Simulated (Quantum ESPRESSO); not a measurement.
# TlCl (Pm-3m) in Quantum ESPRESSO: further runs

The runs below take TlCl through band structure, with PBE.

Program: Quantum ESPRESSO 7.5. These are calculated values, not measurements. Logs are shortened: lines on timing, memory, paths and dates and some standing lists are left out, and cuts for length are marked.

### Step 1. The structure

It takes space group Pm-3m (No. 221, cubic). The conventional cell has a = 3.834 Å, b = 3.834 Å, c = 3.834 Å, α = 90.00°, β = 90.00°, γ = 90.00°. Tl (site symmetry m-3m) is surrounded by 8 Cl at 3.32 Å. Cl (site symmetry m-3m) has 8 Tl at 3.32 Å as nearest neighbours.

### Step 2. Band structure, PBE

pw.in reads:

```
&CONTROL
  calculation = 'scf'
  prefix = 'pwscf'
  outdir = './tmp'
  pseudo_dir = './pseudo'
  tprnfor = .true.
  tstress = .true.
  disk_io = 'low'
/
&SYSTEM
  ibrav = 0
  nat = 2
  ntyp = 2
  ecutwfc = 62
  nbnd = 16
  occupations = 'smearing'
  smearing = 'fd'
  degauss = 0.00367493
/
&ELECTRONS
  conv_thr = 4d-10
  electron_maxstep = 120
  mixing_beta = 0.5
/
ATOMIC_SPECIES
Tl   204.3800 Tl.upf
Cl    35.4500 Cl.upf
CELL_PARAMETERS angstrom
   3.8340000000    0.0000000000    0.0000000000
   0.0000000000    3.8340000000    0.0000000000
   0.0000000000    0.0000000000    3.8340000000
ATOMIC_POSITIONS crystal
Tl     0.0000000000    0.0000000000    0.0000000000
Cl     0.5000000000    0.5000000000    0.5000000000
K_POINTS automatic
7 7 7 0 0 0
```

pp_density.in reads:

```
&INPUTPP
  prefix = 'pwscf'
  outdir = './tmp'
  filplot = 'density.dat'
  plot_num = 0
/
&PLOT
  nfile = 1
  filepp(1) = 'density.dat'
  iflag = 3
  output_format = 6
  fileout = 'density.cube'
/
```

pp_potential.in reads:

```
&INPUTPP
  prefix = 'pwscf'
  outdir = './tmp'
  filplot = 'potential.dat'
  plot_num = 11
/
&PLOT
  nfile = 1
  filepp(1) = 'potential.dat'
  iflag = 3
  output_format = 6
  fileout = 'potential.cube'
/
```

pp_elf.in reads:

```
&INPUTPP
  prefix = 'pwscf'
  outdir = './tmp'
  filplot = 'elf.dat'
  plot_num = 8
/
&PLOT
  nfile = 1
  filepp(1) = 'elf.dat'
  iflag = 3
  output_format = 6
  fileout = 'elf.cube'
/
```

bands.in reads:

```
&CONTROL
  calculation = 'bands'
  prefix = 'pwscf'
  outdir = './tmp'
  pseudo_dir = './pseudo'
  disk_io = 'low'
  verbosity = 'high'
/
&SYSTEM
  ibrav = 0
  nat = 2
  ntyp = 2
  ecutwfc = 62
  nbnd = 16
  occupations = 'smearing'
  smearing = 'fd'
  degauss = 0.00367493
/
&ELECTRONS
  conv_thr = 1d-08
  electron_maxstep = 120
  mixing_beta = 0.5
  diago_full_acc = .true.
  startingwfc = 'random'
/
ATOMIC_SPECIES
Tl   204.3800 Tl.upf
Cl    35.4500 Cl.upf
CELL_PARAMETERS angstrom
   3.8340000000    0.0000000000    0.0000000000
   0.0000000000    3.8340000000    0.0000000000
   0.0000000000    0.0000000000    3.8340000000
ATOMIC_POSITIONS crystal
Tl     0.0000000000    0.0000000000    0.0000000000
Cl     0.5000000000    0.5000000000    0.5000000000
K_POINTS crystal
60
 0.0000000000  0.0000000000  0.0000000000 1
 0.0000000000  0.0714285714  0.0000000000 1
 0.0000000000  0.1428571429  0.0000000000 1
 0.0000000000  0.2142857143  0.0000000000 1
 0.0000000000  0.2857142857  0.0000000000 1
 0.0000000000  0.3571428571  0.0000000000 1
 0.0000000000  0.4285714286  0.0000000000 1
 0.0000000000  0.5000000000  0.0000000000 1
 0.0714285714  0.5000000000  0.0000000000 1
 0.1428571429  0.5000000000  0.0000000000 1
 0.2142857143  0.5000000000  0.0000000000 1
 0.2857142857  0.5000000000  0.0000000000 1
 0.3571428571  0.5000000000  0.0000000000 1
 0.4285714286  0.5000000000  0.0000000000 1
 0.5000000000  0.5000000000  0.0000000000 1
 0.4545454545  0.4545454545  0.0000000000 1
 0.4090909091  0.4090909091  0.0000000000 1
 0.3636363636  0.3636363636  0.0000000000 1
 0.3181818182  0.3181818182  0.0000000000 1
 0.2727272727  0.2727272727  0.0000000000 1
 0.2272727273  0.2272727273  0.0000000000 1
 0.1818181818  0.1818181818  0.0000000000 1
 0.1363636364  0.1363636364  0.0000000000 1
 0.0909090909  0.0909090909  0.0000000000 1
 0.0454545455  0.0454545455  0.0000000000 1
 0.0000000000  0.0000000000  0.0000000000 1
 0.0357142857  0.0357142857  0.0357142857 1
 0.0714285714  0.0714285714  0.0714285714 1
 0.1071428571  0.1071428571  0.1071428571 1
 0.1428571429  0.1428571429  0.1428571429 1
 0.1785714286  0.1785714286  0.1785714286 1
 0.2142857143  0.2142857143  0.2142857143 1
 0.2500000000  0.2500000000  0.2500000000 1
 0.2857142857  0.2857142857  0.2857142857 1
 0.3214285714  0.3214285714  0.3214285714 1
 0.3571428571  0.3571428571  0.3571428571 1
 0.3928571429  0.3928571429  0.3928571429 1
 0.4285714286  0.4285714286  0.4285714286 1
 0.4642857143  0.4642857143  0.4642857143 1
 0.5000000000  0.5000000000  0.5000000000 1
 0.4545454545  0.5000000000  0.4545454545 1
 0.4090909091  0.5000000000  0.4090909091 1
 0.3636363636  0.5000000000  0.3636363636 1
 0.3181818182  0.5000000000  0.3181818182 1
 0.2727272727  0.5000000000  0.2727272727 1
 0.2272727273  0.5000000000  0.2272727273 1
 0.1818181818  0.5000000000  0.1818181818 1
 0.1363636364  0.5000000000  0.1363636364 1
 0.0909090909  0.5000000000  0.0909090909 1
 0.0454545455  0.5000000000  0.0454545455 1
 0.0000000000  0.5000000000  0.0000000000 1
 0.5000000000  0.5000000000  0.0000000000 1
 0.5000000000  0.5000000000  0.0625000000 1
 0.5000000000  0.5000000000  0.1250000000 1
 0.5000000000  0.5000000000  0.1875000000 1
 0.5000000000  0.5000000000  0.2500000000 1
 0.5000000000  0.5000000000  0.3125000000 1
 0.5000000000  0.5000000000  0.3750000000 1
 0.5000000000  0.5000000000  0.4375000000 1
 0.5000000000  0.5000000000  0.5000000000 1
```

Potentials or basis: PseudoDojo 0.4.1 SR PBE standard.

Launch:

```bash
$ OMP_NUM_THREADS=1 pw.x -in pw.in > pw.out
$ OMP_NUM_THREADS=1 pp.x -in pp_density.in > pp_density.out
$ OMP_NUM_THREADS=1 pp.x -in pp_potential.in > pp_potential.out
$ OMP_NUM_THREADS=1 pp.x -in pp_elf.in > pp_elf.out
$ OMP_NUM_THREADS=1 pw.x -in bands.in > bands.out
```

pw.out:

```text
This program is part of the open-source Quantum ESPRESSO suite
     for quantum simulation of materials; please cite
[... 9 lines left out ...]
     --------------------
     sticks:   dense  smooth     PW     G-vecs:    dense   smooth      PW
     Sum        1041    1041    293                25173    25173    3911

     Using Slab Decomposition

     bravais-lattice index     =            0
     lattice parameter (alat)  =       7.2452  a.u.
     unit-cell volume          =     380.3233 (a.u.)^3
     number of atoms/cell      =            2
     number of atomic types    =            2
     number of electrons       =        20.00
     number of Kohn-Sham states=           16
     kinetic-energy cutoff     =      62.0000  Ry
     charge density cutoff     =     248.0000  Ry
     scf convergence threshold =      4.0E-10
     mixing beta               =       0.5000
     number of iterations used =            8  plain     mixing
     Exchange-correlation= PBE
                           (   1   4   3   4   0   0   0)

     celldm(1)=   7.245210  celldm(2)=   0.000000  celldm(3)=   0.000000
     celldm(4)=   0.000000  celldm(5)=   0.000000  celldm(6)=   0.000000

     crystal axes: (cart. coord. in units of alat)
               a(1) = (   1.000000   0.000000   0.000000 )
               a(2) = (   0.000000   1.000000   0.000000 )
               a(3) = (   0.000000   0.000000   1.000000 )

     reciprocal axes: (cart. coord. in units 2 pi/alat)
               b(1) = (  1.000000  0.000000  0.000000 )
               b(2) = (  0.000000  1.000000  0.000000 )
               b(3) = (  0.000000  0.000000  1.000000 )

     PseudoPot. # 1 for Tl read from file:
     Tl.upf
     Pseudo is Norm-conserving + core correction, Zval = 13.0
     Generated using ONCVPSP code by D. R. Hamann
     Using radial grid of 2032 points,  6 beta functions with:
                l(1) =   0
                l(2) =   0
                l(3) =   1
                l(4) =   1
                l(5) =   2
                l(6) =   2

     PseudoPot. # 2 for Cl read from file:
     Cl.upf
     Pseudo is Norm-conserving + core correction, Zval =  7.0
     Generated using ONCVPSP code by D. R. Hamann
     Using radial grid of 1028 points,  6 beta functions with:
                l(1) =   0
                l(2) =   0
                l(3) =   1
                l(4) =   1
                l(5) =   2
                l(6) =   2

     atomic species   valence    mass     pseudopotential
     Tl               13.00   204.38000     Tl( 1.00)
     Cl                7.00    35.45000     Cl( 1.00)

     48 Sym. Ops., with inversion, found

   Cartesian axes

     site n.     atom                  positions (alat units)
         1        Tl     tau(   1) = (   0.0000000   0.0000000   0.0000000  )
         2        Cl     tau(   2) = (   0.5000000   0.5000000   0.5000000  )

     number of k points=    20  Fermi-Dirac smearing, width (Ry)=  0.0037
                       cart. coord. in units 2pi/alat
        k(    1) = (   0.0000000   0.0000000   0.0000000), wk =   0.0058309
        k(    2) = (   0.0000000   0.0000000   0.1428571), wk =   0.0349854
        k(    3) = (   0.0000000   0.0000000   0.2857143), wk =   0.0349854
        k(    4) = (   0.0000000   0.0000000   0.4285714), wk =   0.0349854
        k(    5) = (   0.0000000   0.1428571   0.1428571), wk =   0.0699708
        k(    6) = (   0.0000000   0.1428571   0.2857143), wk =   0.1399417
[... 12 lines left out ...]
        k(   19) = (   0.2857143   0.4285714   0.4285714), wk =   0.1399417
        k(   20) = (   0.4285714   0.4285714   0.4285714), wk =   0.0466472

     Dense  grid:    25173 G-vectors     FFT dimensions: (  40,  40,  40)

     Initial potential from superposition of free atoms

     starting charge      19.9950, renormalised to      20.0000
     Starting wfcs are   13 randomized atomic wfcs +    3 random wfcs

     Self-consistent Calculation

     iteration #  1     ecut=    62.00 Ry     beta= 0.50
     Davidson diagonalization with overlap
     ethr =  1.00E-02,  avg # of iterations =  5.2

     Threshold (ethr) on eigenvalues was too large:
     Diagonalizing with lowered threshold

     Davidson diagonalization with overlap
     ethr =  4.36E-04,  avg # of iterations =  1.9

     total energy              =    -154.53140997 Ry
     estimated scf accuracy    <       0.08599006 Ry

     iteration #  2     ecut=    62.00 Ry     beta= 0.50
     Davidson diagonalization with overlap
     ethr =  4.30E-04,  avg # of iterations =  2.5

     total energy              =    -154.55391219 Ry
     estimated scf accuracy    <       0.00731679 Ry

     iteration #  3     ecut=    62.00 Ry     beta= 0.50
     Davidson diagonalization with overlap
     ethr =  3.66E-05,  avg # of iterations =  2.6

     total energy              =    -154.55495219 Ry
     estimated scf accuracy    <       0.00076288 Ry

     iteration #  4     ecut=    62.00 Ry     beta= 0.50
     Davidson diagonalization with overlap
     ethr =  3.81E-06,  avg # of iterations =  4.8

     total energy              =    -154.55502314 Ry
     estimated scf accuracy    <       0.00001561 Ry

     iteration #  5     ecut=    62.00 Ry     beta= 0.50
     Davidson diagonalization with overlap
     ethr =  7.80E-08,  avg # of iterations =  2.5

     total energy              =    -154.55502503 Ry
     estimated scf accuracy    <       0.00000423 Ry

     iteration #  6     ecut=    62.00 Ry     beta= 0.50
     Davidson diagonalization with overlap
     ethr =  2.11E-08,  avg # of iterations =  2.0

     total energy              =    -154.55502563 Ry
     estimated scf accuracy    <       0.00000221 Ry

     iteration #  7     ecut=    62.00 Ry     beta= 0.50
     Davidson diagonalization with overlap
     ethr =  1.10E-08,  avg # of iterations =  2.0

     total energy              =    -154.55502575 Ry
     estimated scf accuracy    <       0.00000022 Ry

     iteration #  8     ecut=    62.00 Ry     beta= 0.50
     Davidson diagonalization with overlap
     ethr =  1.08E-09,  avg # of iterations =  2.0

     total energy              =    -154.55502577 Ry
     estimated scf accuracy    <          1.8E-09 Ry

     iteration #  9     ecut=    62.00 Ry     beta= 0.50
     Davidson diagonalization with overlap
     ethr =  8.92E-12,  avg # of iterations =  4.7

     End of self-consistent calculation

          k = 0.0000 0.0000 0.0000 (  3119 PWs)   bands (ev):

    -8.3743  -4.5259  -4.5259  -4.2804  -4.2804  -4.2804   0.8454   3.8814
     3.8814   3.8814  13.2075  13.2075  13.2230  13.2230  13.2230  17.9152

          k = 0.0000 0.0000 0.1429 (  3118 PWs)   bands (ev):

    -8.3295  -4.5231  -4.4926  -4.2958  -4.2958  -4.2790   0.6641   3.9575
     3.9575   4.0474  11.3929  12.9828  12.9828  13.3329  14.5763  18.9348

          k = 0.0000 0.0000 0.2857 (  3126 PWs)   bands (ev):

    -8.2248  -4.5170  -4.4205  -4.3301  -4.3301  -4.2758   0.2830   4.1364
     4.1364   4.5382   9.3529  12.4474  12.4474  13.6812  16.3475  18.2273

          k = 0.0000 0.0000 0.4286 (  3142 PWs)   bands (ev):

    -8.1364  -4.5121  -4.3661  -4.3572  -4.3572  -4.2733  -0.0005   4.2890
     4.2890   5.2320   7.7748  12.0262  12.0262  14.0887  17.0994  18.5610

          k = 0.0000 0.1429 0.1429 (  3117 PWs)   bands (ev):

    -8.2888  -4.5057  -4.4731  -4.3074  -4.2964  -4.2914   0.5914   3.5853
     4.0225   4.5071  11.0715  11.7385  12.8603  13.9820  15.3667  18.0011

          k = 0.0000 0.1429 0.2857 (  3129 PWs)   bands (ev):

    -8.1943  -4.4944  -4.4036  -4.3317  -4.3273  -4.2893   0.3802   3.5238
     4.1738   4.8932   9.3993  11.5764  12.5396  14.3092  16.7847  17.8554

          k = 0.0000 0.1429 0.4286 (  3125 PWs)   bands (ev):

    -8.1151  -4.4886  -4.3532  -4.3513  -4.3457  -4.2860   0.1774   3.7563
     4.3012   5.0522   8.2356  11.4584  12.2500  14.4353  17.7619  18.3511

          k = 0.0000 0.2857 0.2857 (  3131 PWs)   bands (ev):

    -8.1243  -4.4647  -4.3454  -4.3326  -4.3238  -4.3162   0.5892   2.9595
     4.2591   4.8059   9.3380  10.8237  12.7331  14.8671  17.0145  17.3358

          k = 0.0000 0.2857 0.4286 (  3137 PWs)   bands (ev):

    -8.0668  -4.4519  -4.3442  -4.3304  -4.3143  -4.2889   0.7015   2.9424
     4.2581   4.3290   9.1974  10.7043  12.8590  14.6832  17.2897  17.4180
[... 26 lines left out ...]
          k = 0.1429 0.2857 0.4286 (  3138 PWs)   bands (ev):

    -8.0381  -4.4137  -4.3810  -4.3371  -4.3139  -4.2846   0.8781   3.0310
     4.0626   4.2406   9.2614  10.1162  12.2352  15.1040  16.6551  17.1261

          k = 0.1429 0.4286 0.4286 (  3144 PWs)   bands (ev):

    -7.9944  -4.3932  -4.3693  -4.3597  -4.3231  -4.2311   1.6096   2.6353
     3.2822   4.1284   9.6467   9.8909  12.0868  14.6198  16.9627  17.0214

          k = 0.2857 0.2857 0.2857 (  3136 PWs)   bands (ev):

    -8.0276  -4.3835  -4.3835  -4.3367  -4.3367  -4.3092   1.0531   3.3834
     3.3834   4.5039   9.7493   9.7493  10.8177  16.3122  16.3122  16.6925

          k = 0.2857 0.2857 0.4286 (  3139 PWs)   bands (ev):

    -7.9719  -4.4172  -4.3805  -4.3346  -4.3307  -4.2693   1.3908   3.1548
     3.6604   4.0396   9.1550   9.1832  11.0353  16.0342  16.3232  17.1675

          k = 0.2857 0.4286 0.4286 (  3137 PWs)   bands (ev):

    -7.9171  -4.4233  -4.4113  -4.3707  -4.3008  -4.2289   2.1008   3.0090
     3.4844   3.6853   8.7801   8.9328  10.0793  16.0107  17.3633  17.4907

          k = 0.4286 0.4286 0.4286 (  3130 PWs)   bands (ev):

    -7.8523  -4.4513  -4.4513  -4.4264  -4.2272  -4.2272   2.7600   3.3692
     3.3692   3.4791   8.1873   8.1873   8.7158  17.5087  17.8692  17.8692

     the Fermi energy is     6.6072 ev

!    total energy              =    -154.55502578 Ry
     estimated scf accuracy    <          5.7E-11 Ry
     smearing contrib. (-TS)   =      -0.00000000 Ry
     internal energy E=F+TS    =    -154.55502578 Ry

     The total energy is F=E-TS. E is the sum of the following terms:
     one-electron contribution =     -29.44005881 Ry
     hartree contribution      =      27.73495371 Ry
     xc contribution           =     -47.33424878 Ry
     ewald contribution        =    -105.51567190 Ry

     convergence has been achieved in   9 iterations

     Forces acting on atoms (cartesian axes, Ry/au):

     atom    1 type  1   force =     0.00000000    0.00000000    0.00000000
     atom    2 type  2   force =     0.00000000    0.00000000    0.00000000

     Total force =     0.000000     Total SCF correction =     0.000000

     Computing stress (Cartesian axis) and pressure

          total   stress  (Ry/bohr**3)                   (kbar)     P=       12.32
   0.00008378   0.00000000   0.00000000           12.32        0.00        0.00
   0.00000000   0.00008378   0.00000000            0.00       12.32        0.00
   0.00000000   0.00000000   0.00008378            0.00        0.00       12.32

=------------------------------------------------------------------------------=
   JOB DONE.
=------------------------------------------------------------------------------=
```

Wall time 47 s (1 thread of Intel Xeon at 2.60GHz (Ice Lake), shared host); peak memory 0.09 GiB.

Results:

```yaml
Free_energy: -2102.8283 eV
Pressure: 1.2 GPa
Band_gap_along_the_path: 2.08 eV, direct
```

Levels at the corners of the path, in eV from the valence-band top:
```csv
point,band 6,band 7,band 8,band 9,band 10,band 11,band 12,band 13,band 14,band 15
Γ,-9.68,-4.56,-1.52,-1.52,-1.52,7.80,7.80,7.82,7.82,7.82
X,-9.68,-5.44,-1.09,-1.09,0.00,2.08,6.56,6.56,8.76,11.53
M,-9.62,-3.37,-2.98,-2.98,-1.05,4.89,4.89,8.41,8.46,11.31
Γ,-9.68,-4.56,-1.52,-1.52,-1.52,7.80,7.80,7.82,7.82,7.82
R,-9.61,-2.16,-2.01,-2.01,-2.01,2.54,2.54,2.54,12.84,12.84
X,-9.68,-5.44,-1.09,-1.09,0.00,2.08,6.56,6.56,8.76,11.53
M,-9.62,-3.37,-2.98,-2.98,-1.05,4.89,4.89,8.41,8.46,11.31
R,-9.61,-2.16,-2.01,-2.01,-2.01,2.54,2.54,2.54,12.84,12.84
```

Caveat: spin-orbit coupling is left out, which moves the levels of the heavy elements.

(Continued in part 2 of 2.)
